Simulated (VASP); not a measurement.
AlNi3C:

```
CELL_PARAMETERS angstrom
3.76114 0.00000 0.00000
0.00000 3.76114 0.00000
0.00000 0.00000 3.76114
ATOMIC_POSITIONS crystal
Ni 0.00000 0.00000 0.50000
Ni 0.00000 0.50000 0.00000
Ni 0.50000 0.00000 0.00000
Al 0.50000 0.50000 0.50000
C 0.00000 0.00000 0.00000
```

The cell comes from a database or a generator and needn't be the stable form of this composition.

- Program: VASP 6.6.1
- Task: single point
- Functional: PBE
- Potentials or basis: VASP PAW PBE potentials, release 64 (Ni, Al, C)
- Cutoff: 520 eV
- k mesh: 7 × 7 × 7
- Occupations: fermi-dirac, width 0.05 eV
- Spin: collinear spin, ferromagnetic start
- Starting moments: [1.0, 1.0, 1.0, 0.0, 0.0] μB

On this cell: pressure 1.9 GPa; largest force zero by symmetry; net moment 0.00 μB per cell; band gap on the k mesh none (metal or under the smearing width).

The same run follows on a disturbed copy (atoms moved at random, drawn with an rms of 0.05 Å):

```
Ni Al C
1.0
     3.76114    0.00000    0.00000
     0.00000    3.76114    0.00000
     0.00000    0.00000    3.76114
Ni Al C
3 1 1
Cartesian
  0.0284 -0.0143 1.9094
  -0.0194 1.8676 0.0282
  1.8944 0.0338 0.0448
  1.8739 1.8692 1.8591
  -0.0240 -0.0294 0.0042
```

**Question.** What does the disturbed cell give?

**Answer.** The energy (extrapolated to zero smearing) moves by +5.6 meV/atom; pressure 2.2 GPa; largest force 0.687 eV/Å; net moment 0.00 μB per cell; band gap on the k mesh none (metal or under the smearing width).

Forces on the atoms (eV/Å):
```
Ni  -0.045 -0.023 -0.335
Ni   0.073 -0.127 -0.085
Ni  -0.610 -0.142 -0.127
Al   0.024  0.055  0.226
C    0.558  0.237  0.321
```

Stress tensor (GPa, compression positive):
```
 2.31  0.01 -0.18
 0.01  2.17  0.07
-0.18  0.07  2.10
```

Of two timed runs behind this (PBE single point; inputs of 5 atoms), the shorter took 40 s of wall time and the longer 5.3 min, on one MPI rank of Intel Xeon 6975P-C (Granite Rapids). Launch command: `mpirun -np 1 vasp_std > vasp.out`. The hosts were shared, so the times are rough.
